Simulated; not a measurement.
## How the vibrations of InP change with volume

All numbers below come from an electronic-structure code, DFT PBE, scalar-relativistic, plane waves, PAW. Cutoff 420 eV, 14×14×14 k-points (Γ-centred), Fermi-Dirac smearing of 0.15 eV. No spin polarisation. Phonons by linear response, acoustic sum rule imposed.

The cell, relaxed at this level:
```xyz
2
Lattice="0.0000 2.7720 2.7720 2.7720 0.0000 2.7720 2.7720 2.7720 0.0000" Properties=species:S:1:pos:R:3 pbc="T T T"
In    0.0000    0.0000    0.0000
P     2.7720    2.7720    2.7720
```

In a metal, frequencies depend on the k mesh and the smearing, soft modes most.

Cells at 0.98 and 1.02 times the equilibrium volume were relaxed in shape and atoms as far as symmetry leaves them free; γ = −d ln ν / d ln V, modes matched by rank.

Problem. Give the optical frequencies at Γ (cm⁻¹) at the three volumes and the mode Grüneisen parameters.

Solution.
```json
{"0.98 V": "161", "V": "150", "1.02 V": "138", "γ": "3.94", "degeneracy": "3"}
```

Problem. What pressures hold the two strained cells, and what bulk modulus follows?

Solution. 1.54 GPa at 0.98 V and -1.37 GPa at 1.02 V, so B = −dP/d ln V ≈ 73 GPa.

This rock-salt form isn't the usual stable structure of the compound.

Wall time of the runs, where recorded: PBE single point (2 runs, 2 atoms), 2.3 to 2.5 s each; PBE cell relaxation (2 atoms), 10 s; PBE phonon run (3 runs), 27 s each. They ran on one thread of Intel Xeon Platinum 8488C (Sapphire Rapids). The times give a sense of scale, and aren't a controlled comparison. The hosts were shared, and the program was a development build.
